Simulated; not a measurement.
**GaP: single point with PBE**

GaP:

```
CELL_PARAMETERS angstrom
3.84172 0.00000 0.00000
-1.92086 3.32703 0.00000
0.00000 0.00000 6.33293
ATOMIC_POSITIONS crystal
Ga 0.33333 0.66667 0.00005
Ga 0.66667 0.33333 0.50005
P 0.33333 0.66667 0.37395
P 0.66667 0.33333 0.87395
```

Measurements of this composition are mostly on another form, of space group No. 216.

```json
{
  "Program": "unnamed code",
  "Task": "single point",
  "Functional": "PBE",
  "Potentials or basis": "all-electron LAPW, scalar-relativistic",
  "Cutoff": "254 eV (chosen from the basis error)",
  "Basis error allowed": "0.002 eV/atom",
  "k mesh": "8 × 8 × 4",
  "Occupations": "gaussian, width 0.022 eV",
  "Spin": "no spin polarisation"
}
```

* Pressure: 2.5 GPa
* Band gap on the k mesh: 1.37 eV, direct

Forces on the atoms (eV/Å):
```
Ga   0.000  0.000  0.003
Ga   0.000  0.000  0.003
P    0.000  0.000 -0.003
P    0.000  0.000 -0.003
```

Levels at points of the mesh, in eV from the valence-band top:
| k point | band 32 | band 33 | band 34 | band 35 | band 36 | band 37 |
| --- | --- | --- | --- | --- | --- | --- |
| (0.00, 0.00, 0.00) | -0.18 | 0.00 | 0.00 | 1.37 | 1.84 | 3.65 |
| (0.00, 0.00, -0.50) | -0.70 | -0.70 | -0.70 | 2.14 | 2.14 | 4.42 |
| (0.00, -0.50, 0.00) | -2.75 | -2.47 | -1.21 | 1.53 | 2.88 | 3.80 |
| (0.00, -0.50, -0.50) | -2.18 | -2.11 | -2.11 | 1.69 | 1.69 | 3.04 |

Run time: 19 s on 2 threads of Intel(R) Xeon(R) Processor @ 2.70GHz, on a shared host, peak memory 0.41 GiB.

A k mesh can miss the band edges. Expect the measured gap to be larger: semilocal functionals such as PBE lack the derivative discontinuity.
